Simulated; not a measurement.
Crystal: Cs2InAgCl6.

```
Cs In Ag Cl
1.0
     0.00000    5.23450    5.23450
     5.23450    0.00000    5.23450
     5.23450    5.23450    0.00000
Cs In Ag Cl
2 1 1 6
Direct
  0.75000 0.75000 0.75000
  0.25000 0.25000 0.25000
  0.00000 0.00000 0.00000
  0.50000 0.50000 0.50000
  0.76021 0.76021 0.23979
  0.23979 0.23979 0.76021
  0.76021 0.23979 0.76021
  0.23979 0.76021 0.76021
  0.23979 0.76021 0.23979
  0.76021 0.23979 0.23979
```

Base run:

```yaml
Program: an electronic-structure code
Functional: PBEsol
Potentials_or_basis: built-in PAW
Cutoff: "420 eV (not typed: the program's choice for these potentials)"
k_mesh: 4 × 4 × 4
Occupations: fermi-dirac, width 0.05 eV
Spin: no spin polarisation
Hubbard_terms: Ag d U = 8 eV
```

Its results: band gap on the k mesh 1.85 eV, direct; pressure 0.0 GPa; largest force 0.138 eV/Å.

Problem. After a change of settings the same cell gave: band gap on the k mesh 1.47 eV, direct; pressure -0.2 GPa; largest force 0.235 eV/Å. Which change was it?
A. hubbard terms from Ag d U = 8 eV to Ag d U = 3 eV
B. hubbard terms from Ag d U = 8 eV to none; hubbard projectors from ortho-atomic (the default) to none
C. hubbard terms from Ag d U = 8 eV to Ag d U = 5 eV

Solution. A.

Caveats: spin-orbit coupling is left out, which moves the levels of the heavy elements; the PAW data sets come from PBE, with cores solved anew for the run's functional, which leaves a small shift of forces and pressure.

Wall time of the runs with 10 atoms in the input: PBEsol single point, 3.1 s; PBEsol+U single point (6 runs), 4.3 to 5 s each. They ran on 4 threads of Arm Neoverse V1. Launch command: `dft run input.yaml --threads 4 --pin off --max-ram 11264MiB --backend cpu --events-out ev --progress --plain --runs-dir out`. Each time covers all that its run computed. The hosts were shared, and the program was a development build.
